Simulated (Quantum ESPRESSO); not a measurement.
SiO2:

```
CELL_PARAMETERS angstrom
4.23317 0.00000 0.00000
0.00000 4.23317 0.00000
0.00000 0.00000 2.69349
ATOMIC_POSITIONS crystal
Si 0.00000 0.00000 0.00000
Si 0.50000 0.50000 0.50000
O 0.80684 0.19316 0.50000
O 0.30684 0.30684 0.00000
O 0.19316 0.80684 0.50000
O 0.69316 0.69316 0.00000
```

The cell comes from a database or a generator and needn't be the stable form of this composition.

Base run:

| Quantity | Value |
| --- | --- |
| Program | Quantum ESPRESSO 7.5 |
| Functional | AM05 |
| Potentials or basis | GBRV 1.5 PBE |
| Cutoff | 612 eV |
| Density cutoff | 4898 eV |
| k mesh | 4 × 4 × 8, shifted |
| Occupations | fermi-dirac, width 0.05 eV |
| Spin | no spin polarisation |

Its results: pressure -4.7 GPa; largest force 0.021 eV/Å; electronic dielectric tensor (diagonal) 3.47, 3.47, 3.64.

The run is repeated on the same cell with these changes: functional from AM05 to BLYP. What comes out?

Pressure 7.1 GPa; largest force 0.034 eV/Å; electronic dielectric tensor (diagonal) 3.33, 3.33, 3.52.

BLYP binds less tightly than AM05, so the same cell stands under more pressure.

Caveats: the potentials were made for another functional, which shifts forces and pressure; the cell is more than 3 GPa from zero pressure, which shifts response properties.

Not every run made on this cell is shown here.

Of two timed runs behind this (inputs of 6 atoms), the shorter needed 4.5 min of wall time and the longer 4.7 min, on one thread of Intel Xeon at 2.5 GHz (Skylake/Cascade Lake). The hosts were shared, so the times are rough.
